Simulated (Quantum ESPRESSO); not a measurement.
# PdPt in Quantum ESPRESSO: notebook, part 4 of 4

Quantum ESPRESSO 7.5. Earlier steps stand in the parts before.

**7. Work function, PBE**

pw.in reads:

```
&CONTROL
  calculation = 'scf'
  prefix = 'pwscf'
  outdir = './tmp'
  pseudo_dir = './pseudo'
  tprnfor = .true.
  disk_io = 'low'
  tefield = .true.
  dipfield = .true.
/
&SYSTEM
  ibrav = 0
  celldm(1) = 8
  nat = 6
  ntyp = 2
  ecutwfc = 84
  nbnd = 69
  occupations = 'smearing'
  smearing = 'fd'
  degauss = 0.00367493
  edir = 3
  emaxpos = 0.981
  eopreg = 0.0379
  eamp = 0
/
&ELECTRONS
  conv_thr = 6d-09
  electron_maxstep = 150
  mixing_beta = 0.3
  mixing_mode = 'local-TF'
/
ATOMIC_SPECIES
Pt   195.0840 Pt.upf
Pd   106.4200 Pd.upf
CELL_PARAMETERS alat
  0.6535623933140  -0.0000000000000   0.0000000000000
 -0.3267811966665   0.5660016355735   0.0000000000000
  0.0000000000000   0.0000000000000   6.2363128613378
ATOMIC_POSITIONS crystal
Pt     0.3333333333    0.6666666667    0.2840810397
Pd     0.6666666667    0.3333333333    0.3704486238
Pt     0.0000000000    0.0000000000    0.4568162079
Pd     0.3333333333    0.6666666667    0.5431837921
Pt     0.6666666666    0.3333333333    0.6295513762
Pd     0.0000000000    0.0000000000    0.7159189603
K_POINTS automatic
11 11 1 0 0 0
```

pp_density.in reads:

```
&INPUTPP
  prefix = 'pwscf'
  outdir = './tmp'
  filplot = 'density.dat'
  plot_num = 0
/
&PLOT
  nfile = 1
  filepp(1) = 'density.dat'
  iflag = 3
  output_format = 6
  fileout = 'density.cube'
/
```

pp_potential.in reads:

```
&INPUTPP
  prefix = 'pwscf'
  outdir = './tmp'
  filplot = 'potential.dat'
  plot_num = 11
/
&PLOT
  nfile = 1
  filepp(1) = 'potential.dat'
  iflag = 3
  output_format = 6
  fileout = 'potential.cube'
/
```

pp_elf.in reads:

```
&INPUTPP
  prefix = 'pwscf'
  outdir = './tmp'
  filplot = 'elf.dat'
  plot_num = 8
/
&PLOT
  nfile = 1
  filepp(1) = 'elf.dat'
  iflag = 3
  output_format = 6
  fileout = 'elf.cube'
/
```

Potentials or basis: unnamed-code NC SR PBE.

The run is started by

```bash
> OMP_NUM_THREADS=1 mpirun -n 2 pw.x -nk 2 -in pw.in > pw.out
> OMP_NUM_THREADS=1 mpirun -n 1 pp.x -in pp_density.in > pp_density.out
> OMP_NUM_THREADS=1 mpirun -n 1 pp.x -in pp_potential.in > pp_potential.out
> OMP_NUM_THREADS=1 mpirun -n 1 pp.x -in pp_elf.in > pp_elf.out
```

pw.out:

```text
[... set-up lines left out ...]
     Self-consistent Calculation

     iteration #  1     ecut=    84.00 Ry     beta= 0.30
     Davidson diagonalization with overlap
     ethr =  1.00E-02,  avg # of iterations =  7.5

     negative rho (up, down):  3.087E-03 0.000E+00

     Adding external electric field

     Computed dipole along edir(3) :
        Dipole                0.0036 Ry au,          0.0092 Debye
        Dipole field          0.0000 Ry au,

        Potential amp.       -0.0037 Ry
        Total length         47.9997 bohr

     total energy              =   -1595.43737542 Ry
     estimated scf accuracy    <       7.97609423 Ry

     iteration #  2     ecut=    84.00 Ry     beta= 0.30
     Davidson diagonalization with overlap
     ethr =  7.39E-03,  avg # of iterations =  1.0

     negative rho (up, down):  6.845E-03 0.000E+00

     Adding external electric field

     Computed dipole along edir(3) :
        Dipole                0.0096 Ry au,          0.0243 Debye
        Dipole field          0.0001 Ry au,
[... 317 lines left out ...]
     Computed dipole along edir(3) :
        Dipole                0.0343 Ry au,          0.0872 Debye
        Dipole field          0.0004 Ry au,

        Potential amp.       -0.0350 Ry
        Total length         47.9997 bohr

     total energy              =   -1595.47970433 Ry
     estimated scf accuracy    <       0.00000040 Ry

     iteration # 21     ecut=    84.00 Ry     beta= 0.30
     Davidson diagonalization with overlap
     ethr =  3.68E-10,  avg # of iterations =  2.5

     Adding external electric field

     Computed dipole along edir(3) :
        Dipole                0.0347 Ry au,          0.0882 Debye
        Dipole field          0.0004 Ry au,

        Potential amp.       -0.0354 Ry
        Total length         47.9997 bohr

     End of self-consistent calculation

          k = 0.0000 0.0000 0.0000 ( 15415 PWs)   bands (ev):

   -89.9316 -89.8685 -89.4775 -75.7555 -75.7199 -75.3594 -44.0531 -43.9725
   -43.9305 -43.9305 -43.8791 -43.8791 -43.5766 -43.5766 -43.3864 -41.5387
   -41.4990 -41.3012 -41.3012 -41.2680 -41.2680 -41.0080 -41.0080 -40.9495
    -0.2312   0.2677   0.9161   2.4847   2.7229   3.1168   4.9838   4.9916
     4.9916   5.1137   5.1405   5.1405   5.3040   5.4653   5.4653   5.5243
     5.5243   5.7314   5.7314   5.8425   6.0008   6.0008   7.0233   7.0233
     7.0406   7.0946   7.0946   7.3574   7.3574   7.7740   7.7740   8.2103
     8.2103   8.4098   8.4098   8.8076   9.2878  13.5272  13.9800  15.0246
    15.8009  17.1114  17.8262  19.7901  20.3719

          k = 0.0000 0.1606 0.0000 ( 15417 PWs)   bands (ev):

   -89.9297 -89.8667 -89.4757 -75.7528 -75.7173 -75.3567 -44.0490 -43.9684
   -43.9605 -43.9378 -43.9092 -43.8865 -43.6065 -43.5839 -43.3824 -41.5359
   -41.4965 -41.3249 -41.3070 -41.2917 -41.2739 -41.0318 -41.0139 -40.9466
     0.0614   0.5600   1.2157   2.6978   2.9406   3.3283   4.7399   4.7868
     4.9567   5.1590   5.1888   5.2618   5.3413   5.3516   5.4686   5.6329
     5.6456   5.6782   5.7241   5.8762   5.9451   6.1510   6.3919   6.8129
     6.8305   7.0906   7.1145   7.3616   7.3675   7.5088   7.7788   7.8685
     8.2152   8.4194   8.6054   9.7575  10.4101  13.7444  14.1765  15.2357
    15.8872  17.3088  17.9733  19.9904  20.5481

          k = 0.0000 0.3212 0.0000 ( 15393 PWs)   bands (ev):

   -89.9249 -89.8618 -89.4708 -75.7456 -75.7101 -75.3495 -44.0405 -44.0378
   -43.9891 -43.9575 -43.9575 -43.9062 -43.6863 -43.6036 -43.3717 -41.5284
   -41.4898 -41.3882 -41.3549 -41.3227 -41.2895 -41.0954 -41.0295 -40.9388
     0.8573   1.3311   1.9878   3.1838   3.4382   3.7451   4.2564   4.4709
     4.5639   4.8413   4.9444   5.1900   5.3752   5.4883   5.6462   5.7152
     5.7891   5.8874   5.9925   6.0192   6.1679   6.2739   6.4151   6.5128
     6.6769   6.7703   6.9564   7.0933   7.3903   7.4497   7.7760   8.2185
     8.3797   8.4449   9.5675  11.0095  12.0593  14.3821  14.7403  15.8619
    16.2207  17.9197  18.4236  20.5623  21.0340
[... 675 lines left out ...]
   -89.9105 -89.8474 -89.4563 -75.7243 -75.6887 -75.3280 -44.2281 -44.1768
   -44.0610 -44.0098 -44.0050 -43.9251 -43.8734 -43.7069 -43.3400 -41.5374
   -41.5072 -41.5037 -41.4696 -41.4048 -41.3716 -41.2454 -41.1120 -40.9158
     2.9310   3.1388   3.2641   3.4795   3.6277   3.7220   3.8189   4.1335
     4.4425   4.6401   4.7648   4.9476   5.0843   5.2094   5.5371   5.7103
     5.7921   6.0107   6.1980   6.4238   6.6882   6.9237   7.0235   7.2379
     7.5128   7.6693   8.2379   8.3639   8.5218   8.6367   9.7890   9.9394
    10.2956  11.3031  12.6756  14.3204  16.0529  16.7734  17.1488  17.3089
    17.7673  17.9982  18.9227  18.9836  19.1102

          k = 0.6955 0.2409 0.0000 ( 15322 PWs)   bands (ev):

   -89.9100 -89.8469 -89.4558 -75.7235 -75.6880 -75.3272 -44.2655 -44.2143
   -44.0327 -44.0040 -43.9814 -43.9240 -43.9108 -43.6786 -43.3389 -41.5672
   -41.5337 -41.5064 -41.4689 -41.3824 -41.3492 -41.2754 -41.0895 -40.9150
     2.2962   2.5780   2.8135   3.0148   3.2145   3.3518   3.6730   3.9774
     4.2463   4.6986   5.0550   5.2498   5.4368   5.5142   5.7944   6.0491
     6.1933   6.6250   6.7941   7.0755   7.3204   7.4427   7.7980   7.8544
     7.8728   7.9685   8.2584   8.3325   8.4952   8.6452   9.4874   9.8184
    10.0627  11.0441  12.4673  14.0878  15.2736  15.7097  16.1740  16.8016
    17.4802  18.0635  18.6715  18.9094  19.5695

     the Fermi energy is     8.4152 ev

!    total energy              =   -1595.47970440 Ry
     estimated scf accuracy    <          4.4E-09 Ry
     smearing contrib. (-TS)   =      -0.00887048 Ry
     internal energy E=F+TS    =   -1595.47083393 Ry

     The total energy is F=E-TS. E is the sum of the following terms:
     one-electron contribution =  -12603.50591225 Ry
     hartree contribution      =    6324.72791010 Ry
     xc contribution           =    -269.41723083 Ry
     ewald contribution        =    4952.72438625 Ry
     electric field correction =       0.00001280 Ry

     convergence has been achieved in  21 iterations

     Forces acting on atoms (cartesian axes, Ry/au):

     atom    1 type  1   force =     0.00000002    0.00000002   -0.00969750
     atom    2 type  2   force =    -0.00000002    0.00000000    0.00582883
     atom    3 type  1   force =    -0.00000002    0.00000003    0.00060652
     atom    4 type  2   force =     0.00000001   -0.00000005   -0.00102373
     atom    5 type  1   force =    -0.00000001    0.00000000   -0.00543152
     atom    6 type  2   force =     0.00000002   -0.00000001    0.00971740

     Total force =     0.015917     Total SCF correction =     0.000853

=------------------------------------------------------------------------------=
   JOB DONE.
=------------------------------------------------------------------------------=
```

pp_potential.out:

```text
This program is part of the open-source Quantum ESPRESSO suite
     for quantum simulation of materials; please cite
         "P. Giannozzi et al., J. Phys.:Condens. Matter 21 395502 (2009);
         "P. Giannozzi et al., J. Phys.:Condens. Matter 29 465901 (2017);
         "P. Giannozzi et al., J. Chem. Phys. 152 154105 (2020);
     in publications or presentations arising from this work. More details at

[... 33 lines left out ...]
     Writing data to file  potential.dat
     Reading data from file  potential.dat

     Writing data to be plotted to file potential.cube
     Plot Type: 3D                     Output format: Gaussian cube

=------------------------------------------------------------------------------=
   JOB DONE.
=------------------------------------------------------------------------------=
```

Wall time 16 min (2 MPI ranks of Arm Neoverse V2, shared host); peak memory 1.5 GiB.

What came out:

```
Free energy                     : -21707.6072 eV
Largest force                   : 0.250 eV/Å
Band gap on the k mesh          : none (metal or under the smearing width)
Dipole across the slab          : 0.09 D
Work function of the upper face : 5.19 eV
Work function of the lower face : 5.69 eV
```

Forces in eV/Å, atoms in the order of the input:
```
Pt   0.000  0.000 -0.249
Pd   0.000  0.000  0.150
Pt   0.000  0.000  0.016
Pd   0.000  0.000 -0.026
Pt   0.000  0.000 -0.140
Pd   0.000  0.000  0.250
```
